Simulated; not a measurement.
# From the elastic tensor of LiZn at 25 GPa (stress–strain coefficients) to moduli and sound speeds

These are results of DFT PBEsol, scalar-relativistic, plane waves, PAW, not measurements. Cutoff 420 eV, 14×14×14 k-points (Γ-centred), Fermi-Dirac smearing of 0.15 eV. No spin polarisation.

Symmetry: Fd-3m, No. 227, cubic system. The conventional cell has a = 5.515 Å, b = 5.515 Å, c = 5.515 Å, α = 90.00°, β = 90.00°, γ = 90.00°. Around Li (site symmetry -43m) lie 4 Li at 2.39 Å and 4 Zn at 2.39 Å. Zn (site symmetry -43m) is surrounded by 4 Li at 2.39 Å and 4 Zn at 2.39 Å.

In a metal, frequencies and elastic constants depend on the k mesh and the smearing, soft modes and shear constants most. Other phases may be more stable at this pressure.

Relaxed-ion constants (GPa, on the Cartesian axes of the calculation):
```
172.6 129.2 129.2   0.0   0.0   0.0
129.2 172.6 129.2   0.0   0.0   0.0
129.2 129.2 172.6   0.0   0.0   0.0
  0.0   0.0   0.0  91.8   0.0   0.0
  0.0   0.0   0.0   0.0  91.8   0.0
  0.0   0.0   0.0   0.0   0.0  91.8
```

Density 5.726 g/cm³; 4 atoms in 41.94 Å³.

The values that follow are for a polycrystal of randomly turned grains, by Hill's mean where one number stands. In a crystal this anisotropic the Voigt and Reuss bounds lie far apart, so Hill's mean and the sound speeds and Debye temperature from it are rough.

With S = C⁻¹: B_V = (C11+C22+C33+2(C12+C13+C23))/9, G_V = (C11+C22+C33−C12−C13−C23+3(C44+C55+C66))/15, 1/B_R = S11+S22+S33+2(S12+S13+S23), 15/G_R = 4(S11+S22+S33−S12−S13−S23)+3(S44+S55+S66); Hill is their mean. Then v_l = √((B+4G/3)/ρ), v_t = √(G/ρ), v_m = [(2/v_t³+1/v_l³)/3]^(−1/3) and Θ = (ħ/k_B)·v_m·(6π²n/V)^(1/3) for n atoms in the volume V; E = 9BG/(3B+G), ν = (3B−2G)/(2(3B+G)) and A^U = 5G_V/G_R + B_V/B_R − 6.

```
Bulk modulus, Voigt / Reuss / Hill          : 143.6 / 143.6 / 143.6 GPa
Shear modulus, Voigt / Reuss / Hill         : 63.8 / 40.0 / 51.9 GPa
Young's modulus                             : 139 GPa
Poisson ratio                               : 0.339
Pugh ratio B/G                              : 2.77
Universal anisotropy index                  : 2.96
Longitudinal and transverse sound speeds    : 6097 and 3010 m/s
Debye temperature from the mean sound speed : 460 K
```

Cost: 1 run of about 4.5 core-minutes, on Arm Neoverse V1 (shared hosts).